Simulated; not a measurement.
**Energy ranking of Ta₃Si structures**

Level of theory: DFT r2SCAN, scalar-relativistic, plane waves, PAW. Settings: cutoff 500 eV, Γ-centred meshes no coarser than 0.19 Å⁻¹ for metals and 0.3 Å⁻¹ for insulators (2π included), Gaussian smearing.

Temperature and zero-point effects are left out. Larger cells and other orderings weren't all tried, so the list isn't exhaustive. For metals, differences of a few meV/atom aren't resolved. Spin–orbit coupling is left out. No run is spin-polarised.

```csv
#,started from,space group,atoms,V (Å³/atom),ΔE (meV/atom),gap on mesh (eV)
1,database cell,P4_2/n (No. 86),32,16.8,0,0.00
2,A15 type,Pm-3n (No. 223),8,16.6,181,0.00
3,Cu3Au (L1_2) type,Pm-3m (No. 221),4,16.7,299,0.00
```

The lowest structure: Space group P4_2/n (No. 86), tetragonal, a = 10.168 Å, c = 5.193 Å. Around Ta on Wyckoff site g (8 atoms of the primitive cell) lie 4 Si at 2.58–2.70 Å and 8 Ta at 2.87–3.16 Å (next Ta at 3.55 Å); Ta on Wyckoff site g (8 atoms of the primitive cell) is coordinated by 2 Si at 2.59–2.64 Å, 1 Ta at 2.69 Å and 11 Ta at 2.95–3.22 Å; Ta on Wyckoff site g (8 atoms of the primitive cell) is coordinated by 2 Si at 2.57–2.66 Å, 1 Si at 2.82 Å and 10 Ta at 2.86–3.20 Å (next Ta at 3.61 Å); Si has 9 Ta at 2.57–2.82 Å. Its energy against the elements is -0.48 eV/atom. Energies over the elements count from the lowest elemental structures computed at the same level, with no empirical corrections.

```cif
data_structure
_symmetry_space_group_name_H-M 'P4_2/n:1'
_symmetry_Int_Tables_number 86
_cell_length_a 10.1683
_cell_length_b 10.1683
_cell_length_c 5.1931
_cell_angle_alpha 90.000
_cell_angle_beta 90.000
_cell_angle_gamma 90.000
_cell_volume 536.94
loop_
_atom_site_label
_atom_site_type_symbol
_atom_site_symmetry_multiplicity
_atom_site_Wyckoff_symbol
_atom_site_fract_x
_atom_site_fract_y
_atom_site_fract_z
_atom_site_occupancy
Ta1 Ta 8 g 0.64600 0.51875 0.27432 1
Ta2 Ta 8 g 0.08584 0.39959 0.03117 1
Ta3 Ta 8 g 0.81293 0.71364 0.51423 1
Si1 Si 8 g 0.79494 0.96940 0.71919 1
```

The second: Space group Pm-3n (No. 223), cubic, a = 5.098 Å. Ta is coordinated by 2 Ta at 2.55 Å, 4 Si at 2.85 Å and 8 Ta at 3.12 Å; Si has 12 Ta at 2.85 Å.

Cost: 7 of the runs behind this took 3 s to 38 min of wall time each (median 24 s), on one thread of various AMD EPYC, Arm Neoverse and Intel Xeon processors (where recorded). Launch command of the longest: `dft run input.yaml --threads 1 --pin off --max-ram 3072MiB --backend cpu --events-out ev --progress --plain --runs-dir out`. Some hosts were shared with other jobs. The program was a development build.
